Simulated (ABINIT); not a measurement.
The system is Li2O.

```
O Li
1.0
     0.00000    2.32685    2.32685
     2.32685    0.00000    2.32685
     2.32685    2.32685    0.00000
O Li
1 2
Direct
  0.00000 0.00000 0.00000
  0.25000 0.25000 0.25000
  0.75000 0.75000 0.75000
```

The cell comes from a database or a generator and needn't be the stable form of this composition.

```yaml
Program: ABINIT 10.8.3 (patched build)
Task: single point
Functional: PBE
Potentials_or_basis: JTH PAW PBE v2.0
Cutoff: 626 eV
k_mesh: 10 × 10 × 10
Occupations: fermi-dirac, width 0.05 eV
Spin: no spin polarisation
```

On this cell: pressure -1.7 GPa; largest force zero by symmetry; band gap on the k mesh 4.93 eV, indirect (least direct gap 5.08 eV).

The same run follows on a disturbed copy (atoms moved at random, drawn with an rms of 0.05 Å):

```xyz
3
Lattice="0.0000 2.3269 2.3269 2.3269 0.0000 2.3269 2.3269 2.3269 0.0000" Properties=species:S:1:pos:R:3 pbc="T T T"
O     0.0533    0.0023   -0.0180
Li    1.1862    1.2382    1.1444
Li    3.4751    3.5015    3.4700
```

What changes?

The energy moves by +6.2 meV/atom; pressure -1.4 GPa; largest force 0.309 eV/Å; band gap on the k mesh 4.86 eV, indirect (least direct gap 5.01 eV).

Forces on the atoms (eV/Å):
```
O   -0.232  0.192  0.009
Li  -0.010 -0.308 -0.021
Li   0.242  0.116  0.012
```

Stress tensor (GPa, compression positive):
```
-1.44 -0.22  0.04
-0.22 -1.30  0.02
 0.04  0.02 -1.41
```

A k mesh can miss the band edges.

Of two timed runs behind this (PBE single point; inputs of 3 atoms), the shorter took 16 s of wall time and the longer 2.2 min, on one thread of Arm Neoverse V2. Launch command: `abinit run.abi > log 2>&1`. The hosts were shared with other jobs.
